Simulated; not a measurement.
# Calculated gradients around a point defect for GaN with Mg replacing Ga

Defect: Mg replacing Ga, cell charge -1, 32 atoms; a supercell of GaN (wurtzite type, P6_3mc) built from a structure deposited in the COD, with the ions relaxed around the defect (PBE).

Space group P3m1 (No. 156); a = 6.3600, c = 10.3320 Å, γ = 120.00°.

| site | Wyckoff | site symmetry | x | y | z |
| --- | --- | --- | --- | --- | --- |
| Mg | 1a | 3m. | 0.0000 | 0.0000 | 0.0003 |
| Ga2 | 1a | 3m. | 0.0000 | 0.0000 | 0.4993 |
| Ga3 | 3d | .m. | 0.0046 | 0.5023 | 0.9972 |
| Ga4 | 3d | .m. | 0.9997 | 0.4999 | 0.4998 |
| Ga9 | 3d | .m. | 0.1657 | 0.8343 | 0.2492 |
| Ga10 | 3d | .m. | 0.1671 | 0.8329 | 0.7519 |
| Ga15 | 1c | 3m. | 0.6667 | 0.3333 | 0.2471 |
| Ga16 | 1c | 3m. | 0.6667 | 0.3333 | 0.7510 |
| N17 | 1a | 3m. | 0.0000 | 0.0000 | 0.1962 |
| N18 | 1a | 3m. | 0.0000 | 0.0000 | 0.6874 |
| N19 | 3d | .m. | 0.0006 | 0.5003 | 0.1879 |
| N20 | 3d | .m. | 0.9988 | 0.4994 | 0.6869 |
| N25 | 3d | .m. | 0.1673 | 0.8327 | 0.4388 |
| N26 | 3d | .m. | 0.1706 | 0.8294 | 0.9360 |
| N31 | 1c | 3m. | 0.6667 | 0.3333 | 0.4365 |
| N32 | 1c | 3m. | 0.6667 | 0.3333 | 0.9388 |

One atom of each set is listed.

Computed with an electronic-structure code: DFT, PBE, plane waves and PAW, scalar-relativistic, 420 eV cutoff, Γ-centred 4×4×2 k-points, Fermi–Dirac smearing 0.01 eV, cell charge -1.

C_Q = eQV_zz/h, which is 24.18 MHz for Q = 1 b and V_zz = 10²¹ V/m²; η = (V_xx − V_yy)/V_zz.

Moments used: Q(25Mg) = 199.4 mb; Q(14N) = 20.44 mb; Q(69Ga) = 171.0 mb.

The last gradient column comes from a run on the pure host: its own cell of 4 atoms at the same lattice, PBE, 12×12×7 k-points, ions relaxed with PBE. Small differences can come from the two k-meshes. Its pressure is 7 GPa.

**Question.** What gradients do the nuclei at and around the defect feel?

**Answer.** The run is not spin-polarised.

```
site  atoms alike  distance (Å)  V_zz (10²¹ V/m²)     η  C_Q (MHz)  V_zz (η) in the pure host
  Mg            1          0.00              0.37  0.00       1.80             Ga 0.42 (0.00)
 N26            3          1.99             -4.36  0.12      -2.16               0.024 (0.00)
 N17            1          2.02             -4.00  0.00      -1.97               0.024 (0.00)
 Ga9            3          3.15             -2.85  0.37      -11.8                0.42 (0.00)
Ga10            3          3.16             -3.33  0.05      -13.8                0.42 (0.00)
 Ga3            3          3.18              4.05  0.41       16.8                0.42 (0.00)
 N18            1          3.23              0.11  0.00      0.053               0.024 (0.00)
 N19            3          3.72             -0.18  0.82     -0.091               0.024 (0.00)
 N32            1          3.73              0.40  0.00      0.200               0.024 (0.00)
Ga15            1          4.47              1.58  0.00       6.52                0.42 (0.00)
Ga16            1          4.49             -0.74  0.00      -3.06                0.42 (0.00)
 N20            3          4.54              0.20  0.22      0.099               0.024 (0.00)
 N31            1          5.81             -0.10  0.00     -0.052               0.024 (0.00)
 Ga4            3          6.06              0.42  0.90       1.76                0.42 (0.00)
```

The nearest sites are listed, then the nearest (where missing) and the farthest of each element: 14 of 16 sites, with |V_zz| up to 0.45 on the others.

Against the pure host, among the host's own atoms, the gradient tensor moves most on N26 at 1.99 Å, by 4.35 along its most changed direction (V_zz from 0.024 to -4.36); on Ga4, the farthest listed (6.06 Å), it moves by 0.80. On Ga9 and Ga4 the largest value lies along another axis than in the host, so the two V_zz can't be compared directly. On Ga10 and Ga16 the defect's part outweighs the host's, and V_zz turns sign along the same axis.

The impurity has 4 N at 1.99–2.02 Å; also 1 N at 3.23 Å.

The defect repeats with the cell of 32 atoms, so it feels its images. Ga3, N19, N32, Ga15, Ga16, N20 and N31 and others lie about as near to a second image as to the first, so V_zz and η there (zeros too) aren't those beside a lone defect. The relaxation keeps the site symmetry 3m of the start, so the impurity can move only along its axis; a start off the site could end lower. A uniform background compensates the cell's charge. The cell keeps the host's lattice, and with the defect in it the PBE pressure is 7 GPa (in a charged cell this depends on the convention for the mean potential). Where η is near 1 the sign of V_zz means little.

Of two timed runs behind this (inputs of 4 to 32 atoms), the shorter needed 47 s of wall time and the longer 3 min, on one thread of Arm Neoverse N1 or Arm Neoverse V2. Launch command: `dft run input.yaml --threads 1 --pin off --max-ram 3072MiB --backend cpu --events-out ev --progress --plain --runs-dir out`. The machines were shared with other jobs. The program was a development build.
